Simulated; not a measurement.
AlIr: the effect of target pressure

The system is AlIr.

```
CELL_PARAMETERS angstrom
2.99455 0.00000 0.00000
0.00000 2.99455 0.00000
0.00000 0.00000 2.99455
ATOMIC_POSITIONS crystal
Ir 0.50000 0.50000 0.50000
Al 0.00000 0.00000 0.00000
```

The cell comes from a database or a generator and needn't be the stable form of this composition.

Alike in all runs:

```yaml
Program: an electronic-structure code
Task: relaxation of cell and atoms
Functional: PBEsol
Potentials_or_basis: all-electron LAPW, scalar-relativistic
Basis_error_allowed: 0.001 eV/atom
k_mesh: 9 × 9 × 9
Occupations: fermi-dirac, width 0.05 eV
Spin: no spin polarisation
```

Each run relaxes the cell or the atoms first.

Task: One run gave: relaxed volume 12.45 Å³/atom. Which target pressure did it use?
A. 10 GPa
B. 30 GPa
C. 0 GPa
D. 20 GPa
E. 5 GPa

Result: D.

```csv
target pressure,relaxed volume (Å³/atom)
0 GPa,13.35
5 GPa,13.09
10 GPa,12.86
20 GPa,12.45
30 GPa,12.10
```

Cost: 5 timed runs behind this (PBEsol cell relaxation; inputs of 2 atoms) took 26 to 39 s of wall time each (median 33 s), on one thread of Arm Neoverse V1. The hosts were shared with other jobs. The program was a development build.
